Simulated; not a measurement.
A plane-wave DFT run (scalar-relativistic PAW potentials unless the input names others): input and command.

```yaml
crystal:
  lattice:
    - [3.9633913648, 0.0, 0.0]
    - [-1.9816956824, 3.4323976071, 0.0]
    - [0.0, 0.0, 4.957781363]
  atoms:
    - { symbol: Co, position: [0.6666666667, 0.3333333333, 0.25] }
    - { symbol: Co, position: [0.0, 0.0, 0.5] }
    - { symbol: Co, position: [0.0, 0.0, 0.0] }
    - { symbol: Co, position: [0.3333333333, 0.6666666667, 0.75] }
    - { symbol: Ge, position: [0.3333333333, 0.6666666667, 0.25] }
    - { symbol: Ge, position: [0.6666666667, 0.3333333333, 0.75] }
basis:
  ecutwfc: 420
kpoints:
  mp_grid: { grid: [12, 12, 8] }
hamiltonian:
  xc: pbesol
scf:
  occupations: { method: gaussian, width: 0.1 }
  convergence: { dr2_threshold: 1.0e-16 }
  max_iter: 50
output:
  forces: true
  eigenvalues: true
  stress: true
```

```bash
dft run input.yaml --threads 1 --pin off --max-ram 2560MiB --backend cpu --events-out ev --progress --plain --runs-dir out
```

Abridged log:
```
Basis set: ecut = 420 eV, 1325 PW (Γ), exchange–correlation on 54×54×72 points (8 copies of the dense FFT grid, shifted against one another)
Bands: 58, of which v1, the nominal top of the filled ones, is band 48 counted from 1 (47 counted from 0)
Symmetry: 24 space group operations
k-points: 95 of 1152
SCF iter   1: F=—  HF=-28879.938325 eV  |F-HF|=—  |Δ(HF+E_count)|=         —  Δρ=2.51e-2  dr2=2.33e-1  ethr=1.77e-3  ⟨swp⟩=5.6  Hψ=17410  notcnv=0  defer=68
SCF iter   2: F=—  HF=-28879.904853 eV  |F-HF|=—  |Δ(HF+E_count)|=   3.35e-2  Δρ=7.45e-3  dr2=2.43e-2  ethr=2.43e-4  ⟨swp⟩=2.6  Hψ=8386  notcnv=0  defer=292
SCF iter   3: F=—  HF=-28879.901823 eV  |F-HF|=—  |Δ(HF+E_count)|=   3.03e-3  Δρ=1.97e-3  dr2=2.27e-3  ethr=2.54e-5  ⟨swp⟩=1.5  Hψ=5510  notcnv=0  defer=292
SCF iter   4: F=—  HF=-28879.901482 eV  |F-HF|=—  |Δ(HF+E_count)|=   3.42e-4  Δρ=4.50e-4  dr2=1.35e-4  ethr=2.36e-6  ⟨swp⟩=2.1  Hψ=7915  notcnv=0  defer=292
SCF iter   5: F=—  HF=-28879.901485 eV  |F-HF|=—  |Δ(HF+E_count)|=   3.54e-6  Δρ=2.71e-4  dr2=2.56e-5  ethr=1.40e-7  ⟨swp⟩=2.0  Hψ=8109  notcnv=0  defer=292
SCF iter   6: F=—  HF=-28879.901459 eV  |F-HF|=—  |Δ(HF+E_count)|=   2.63e-5  Δρ=1.06e-4  dr2=5.51e-6  ethr=2.67e-8  ⟨swp⟩=2.0  Hψ=7142  notcnv=0  defer=292
SCF iter   7: F=—  HF=-28879.901451 eV  |F-HF|=—  |Δ(HF+E_count)|=   7.42e-6  Δρ=3.52e-5  dr2=1.09e-6  ethr=5.74e-9  ⟨swp⟩=2.1  Hψ=9734  notcnv=0  defer=292
SCF iter   8: F=—  HF=-28879.901451 eV  |F-HF|=—  |Δ(HF+E_count)|=   2.08e-7  Δρ=1.25e-5  dr2=1.01e-7  ethr=1.13e-9  ⟨swp⟩=2.0  Hψ=7591  notcnv=0  defer=292
   ...
SCF iter  10: F=—  HF=-28879.901451 eV  |F-HF|=—  |Δ(HF+E_count)|=  3.24e-10  Δρ=5.77e-7  dr2=2.03e-10  ethr=2.90e-12  ⟨swp⟩=2.0  Hψ=7658  notcnv=0  defer=292
SCF iter  11: F=—  HF=-28879.901451 eV  |F-HF|=—  |Δ(HF+E_count)|=  4.00e-11  Δρ=4.11e-7  dr2=5.55e-11  ethr=2.11e-13 (applied; sched 1.00e-12)  ⟨swp⟩=3.0  Hψ=10015  notcnv=0  defer=296
SCF iter  12: F=—  HF=-28879.901451 eV  |F-HF|=—  |Δ(HF+E_count)|=  7.28e-12  Δρ=5.77e-8  dr2=1.15e-12  ethr=5.79e-14 (applied; sched 1.00e-12)  ⟨swp⟩=2.0  Hψ=6961  notcnv=0  defer=296
SCF iter  13: F=—  HF=-28879.901451 eV  |F-HF|=—  |Δ(HF+E_count)|=  3.64e-12  Δρ=2.14e-8  dr2=1.62e-13  ethr=1.19e-15 (applied; sched 1.00e-12)  ⟨swp⟩=2.0  Hψ=9552  notcnv=0  defer=296
SCF iter  14: F=—  HF=-28879.901451 eV  |F-HF|=—  |Δ(HF+E_count)|=  7.28e-12  Δρ=9.37e-9  dr2=5.13e-14  ethr=1.69e-16 (applied; sched 1.00e-12)  ⟨swp⟩=2.0  Hψ=9772  notcnv=0  defer=296
SCF iter  15: F=—  HF=-28879.901451 eV  |F-HF|=—  |Δ(HF+E_count)|=  7.28e-12  Δρ=2.43e-9  dr2=3.66e-15  ethr=5.34e-17 (applied; sched 1.00e-12)  ⟨swp⟩=2.0  Hψ=6164  notcnv=0  defer=296
SCF iter  16: F=—  HF=-28879.901451 eV  |F-HF|=—  |Δ(HF+E_count)|=    0.00e0  Δρ=6.04e-10  dr2=1.82e-16  ethr=3.82e-18 (applied; sched 1.00e-12)  ⟨swp⟩=2.0  Hψ=6165  notcnv=0  defer=296
SCF iter  17: F=-28879.901451 eV  HF=-28879.901451 eV  |F-HF|=0.00e0  |Δ(HF+E_count)|=  7.28e-12  Δρ=1.95e-10  dr2=1.26e-17  ethr=1.00e-12  ⟨swp⟩=6.6  Hψ=12781  notcnv=0
SCF 1 converged in 17 iterations: F = -28879.901451 eV  dr2 = 1.26e-17
SCF converged after 17 iterations
Free energy (F): -28879.901451 eV
Harris-Foulkes:  -28879.901451 eV  (|F-HF|=0.00e0)
Internal energy: -28879.870562 eV  (E = F + TS)
E sigma→0 (E₀):  -28879.886006 eV
Entropy (-TS):   -0.030889 eV (-5.148 meV/atom)
Fermi energy:    18.444314 eV
--- Forces (eV/Å), atoms counted from 1 ---
  atom   1  Co     0.00000000     0.00000000     0.00000000
  atom   2  Co     0.00000000     0.00000000     0.00000000
  atom   3  Co     0.00000000     0.00000000     0.00000000
  atom   4  Co     0.00000000     0.00000000     0.00000000
  atom   5  Ge     0.00000000     0.00000000     0.00000000
  atom   6  Ge     0.00000000     0.00000000     0.00000000
--- Stress (GPa, compression-positive) ---
       -2.989054       0.000000       0.000000
        0.000000      -2.989054       0.000000
        0.000000       0.000000      -2.967997
  P = ⅓ Tr σ = -2.9820 GPa (-29.820 kbar)
```

One setting here is needlessly strict: a threshold far tighter than needed (scf.convergence.dr2_threshold: not typed → 1e-16). It leaves the result as it was and can only cost iterations: the run converged in 17 SCF iterations with an energy at zero smearing within 0.01 meV/atom of the reference's, pressure -2.98 GPa, largest force 0.000 eV/Å, no gap on the mesh. A reference run on usual settings, whose relaxation ended at this geometry, converged, and the end of its own relaxation has pressure -2.98 GPa, largest force 0.000 eV/Å, no gap on the mesh (its cell was held, or driven to that pressure on purpose).

Time: 35 s on 1 thread of Arm Neoverse V1, on a shared host, peak memory 0.53 GiB.